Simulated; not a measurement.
## Co2C (Pnnm): electronic heat capacity and spin susceptibility from the density of states

Method: DFT PBEsol, scalar-relativistic, plane waves, PAW.

Plane waves to 420 eV, a k mesh through Γ of 8×8×12 on the computed 6-atom cell and Gaussian smearing (0.10 eV); no spin polarisation.

Relaxed cell: Pnnm, a = 4.301 Å, b = 4.313 Å, c = 2.841 Å, α = 90.00°, β = 90.00°, γ = 90.00°, 6 atoms in the primitive cell. Whether it is the stable form of this composition wasn't checked.

The density of states at the Fermi level is 4.386 states/eV in the cell of 6 atoms (2 formula units; both spins, tetrahedra on a 12×12×18 mesh). Averaged over bins of 0.1 eV the density runs from 3.4 to 7.8 states/eV within 0.2 eV of the Fermi level, so the figure hangs on the exact place of that level.

What Sommerfeld coefficient and Pauli susceptibility does this give?

Per formula unit N(E_F) = 2.193 states/eV. γ = (π²/3) k_B² N(E_F) N_A = 2.357 mJ/(mol K²) per state/eV, so γ = 5.2 mJ/(mol K²), a mole of formula units. χ_P = μ_B² N(E_F) N_A = 3.23×10⁻⁵ emu/mol per state/eV gives 7.1×10⁻⁵ emu/mol. This is the bare band result: a measured γ of the same phase is as a rule larger by a factor 1 + λ from phonons and spin fluctuations, the spin part of χ is larger by the Stoner factor, and a measured χ also holds orbital and core terms. N(E_F) at one energy is sensitive to the mesh where the density of states has sharp peaks.

A ferromagnetic start lost its moments in a first run, so spin was left out; other magnetic orders weren't tried.

Cost: 1 run of about 2.7 core-minutes, on Arm Neoverse V2 (shared hosts).